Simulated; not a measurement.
The system is LuN.

```
Lu N
1.0
     0.00000    2.38300    2.38300
     2.38300    0.00000    2.38300
     2.38300    2.38300    0.00000
Lu N
1 1
Direct
  0.00000 0.00000 0.00000
  0.50000 0.50000 0.50000
```

Program: an electronic-structure code. Alike in all runs: potentials or basis built-in PAW; cell as given; cutoff (eV) 420. Hardware: 2 threads of Intel(R) Xeon(R) 6975P-C (Granite Rapids) (shared host).

Question: Order these runs on this cell by their wall time, lowest first.
A. task single point; level PBE; spin off; k mesh 10 × 10 × 10; smearing gaussian 0.011 eV
B. task band structure; level LDA; spin off; k mesh 10 × 10 × 10; smearing fermi-dirac 0.05 eV; points for each segment of the path 14
C. task band structure; level PBE; spin SOC, no magnetisation; k mesh 7 × 7 × 7; smearing fermi-dirac 0.05 eV; points for each segment of the path 14

Answer: A (0.58 s), B (1.4 s), C (4.8 s).
